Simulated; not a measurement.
Runs of the program on Nb2SnC. It takes space group P6_3/mmc (No. 194, hexagonal). Conventional cell: a = 3.283 Å, b = 3.283 Å, c = 13.769 Å, α = 90.00°, β = 90.00°, γ = 120.00°. Sn (site symmetry -6m2) has 6 Nb at 2.98 Å and 6 Sn at 3.28 Å as nearest neighbours. Nb (site symmetry 3m) has 3 C at 2.22 Å as nearest neighbours. Around C (site symmetry -3m) lie 6 Nb at 2.22 Å. The cell comes from a database or a generator and needn't be the stable form of this composition.

| task | level | cell | k mesh | cutoff (eV) | points for each segment of the path | mesh quality | gap on the mesh (eV) | pressure (GPa) | relaxed volume (Å³/atom) | largest force (eV/Å) |
| --- | --- | --- | --- | --- | --- | --- | --- | --- | --- | --- |
| band structure | HSE06 | as given | 6 × 6 × 2 | 420 | 4 | coarse | none | - | - | (c) |
| band structure | LDA | as given | 9 × 9 × 2 | 420 | 10 | not flagged | none | (a) | - | 0.66 |
| relaxation of cell and atoms | PBEsol | relaxed | 9 × 9 × 2 | 420 | - | not flagged | none | 0.0 | (b) | - |
| single point | PBE0 | as given | 6 × 6 × 2 | 420 | - | coarse | none | - | - | 0.48 |
| band structure | PBEsol | as given | 9 × 9 × 2 | 420 | 10 | not flagged | none | -6.5 | - | 0.55 |
| single point | PBEsol | as given | 9 × 9 × 2 | 420 | - | not flagged | none | -6.5 | - | 0.55 |
| relaxation of cell and atoms | LDA | relaxed | 9 × 9 × 2 | 420 | - | not flagged | none | 0.0 | 15.28 | - |
| relaxation of cell and atoms | r2SCAN | relaxed | 9 × 9 × 2 | 500 | - | not flagged | none | 0.0 | 15.93 | 0.01 |
| band structure | r2SCAN | as given | 9 × 9 × 2 | 500 | 10 | not flagged | none | -2.4 | - | 0.37 |

Alike in all rows: potentials or basis built-in PAW; no spin polarisation; smearing fermi-dirac 0.05 eV.

**Question.** Fill in the values left out.

**Answer.** (a) -10.0; (b) 15.57; (c) 0.52.

Caveats: some runs use coarse meshes; the PAW data sets come from PBE, with cores solved anew for the run's functional, which leaves a small shift of forces and pressure; the plane-wave basis is chosen anew once the cell has moved, so the energies of steps on either side of that aren't comparable (some runs).

A k mesh can miss the band edges, and the runs leave out spin-orbit coupling on Nb, Sn.

A gap of «none» marks a metal or a gap under the smearing width.

Not every run made on this cell is shown here.

Timing: 9 timed runs behind this (inputs of 8 atoms) took 2.8 s to 2.9 min of wall time each (median 41 s), on 2 to 4 threads of various AMD EPYC, Arm Neoverse and Intel Xeon processors, plus one NVIDIA H100 GPU for 2 of the runs. For example: PBEsol single point, 2.8 s on 4 threads; PBEsol cell relaxation, 14 s on 4 threads; LDA band structure, 23 s on 4 threads; LDA cell relaxation, 59 s on 4 threads; PBE0 single point, 61 s on one NVIDIA H100 GPU, with 2 threads; HSE06 band structure, 2.9 min on one NVIDIA H100 GPU, with 2 threads. The times give a sense of scale, and aren't a controlled comparison. The hosts were shared with other jobs. The program was a development build.
